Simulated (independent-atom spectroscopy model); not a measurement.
## Electron backscattering and penetration of SrCuP

Material: SrCuP, density 4.872 g/cm³ (from a DFT-relaxed cell). Monte Carlo simulation with 6000 electron tracks, free-atom Dirac elastic cross sections and the Joy-Luo stopping power; no straggling, secondaries or channelling.

Beam tilt 60° from the normal.

| beam (keV) | backscatter coefficient | mean exit energy / beam energy | depth holding 99 % of tracks (nm) | median deposition depth (nm) | radius holding 90 % of exits (nm) |
| --- | --- | --- | --- | --- | --- |
| 3 | 0.48 | 0.74 | 84 | 20 | 52 |
| 10 | 0.52 | 0.77 | 530 | 140 | 350 |
| 50 | 0.51 | 0.79 | 8000 | 2200 | 4900 |

Run: 1.1 s of CPU time on 1 thread of Intel(R) Xeon(R) Processor @ 2.60GHz (shared host), peak memory 0.87 GiB.
